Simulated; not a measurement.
# TiSe: the cost of one run

Computed with an electronic-structure code (DFT PBE, scalar-relativistic, plane waves, PAW, unless a step's input says otherwise).

## (1) Starting point

It takes space group P6_3/mmc (No. 194, hexagonal). The conventional cell has a = 3.559 Å, b = 3.559 Å, c = 6.220 Å, α = 90.00°, β = 90.00°, γ = 120.00°. Ti (site symmetry -3m) has 6 Se at 2.58 Å as nearest neighbours. Around Se (site symmetry -6m2) lie 6 Ti at 2.58 Å.

As a file:

```xyz
4
Lattice="3.5590 0.0000 0.0000 -1.7795 3.0822 0.0000 0.0000 0.0000 6.2200" Properties=species:S:1:pos:R:3 pbc="T T T"
Ti    0.0000    0.0000    0.0000
Ti    0.0000    0.0000    3.1100
Se    0.0000    2.0548    1.5550
Se    1.7795    1.0274    4.6650
```

(A quick probe on a coarse mesh, which set the mesh and smearing, is not shown.)

## (3) Rough relaxation on the coarse mesh

Contents of input.yaml:

```yaml
crystal:
  lattice:
    - [3.5589980895, 0.0, 0.0]
    - [-1.7794990448, 3.0821827575, 0.0]
    - [0.0, 0.0, 6.22]
  atoms:
    - { symbol: Ti, position: [0.0, 0.0, 0.0], spin: 0.18 }
    - { symbol: Ti, position: [0.0, 0.0, 0.5], spin: 0.18 }
    - { symbol: Se, position: [0.3333333333, 0.6666666667, 0.25] }
    - { symbol: Se, position: [0.6666666667, 0.3333333333, 0.75] }
basis:
  ecutwfc: 420
kpoints:
  mp_grid: { grid: [6, 6, 4] }
hamiltonian:
  xc: pbe
scf:
  occupations: { method: gaussian, width: 0.1 }
  lower_state_search: "off"
output:
  forces: true
  stress: true
  eigenvalues: true
  populations: true
magnetization:
  spin_polarized: true
relax:
  adjacent_minimum: "off"
  f_tol: 0.04
  max_steps: 70
  cell: { stress_tol: 0.4 }
```

On the command line:

```
$ dft run input.yaml --threads 1 --pin off --max-ram 2560MiB --backend cpu --events-out ev --progress --plain --runs-dir out
```

What time and memory should one allow on 1 thread of Arm Neoverse N1, shared host?

About 66 s, with a peak of 0.4 GiB.
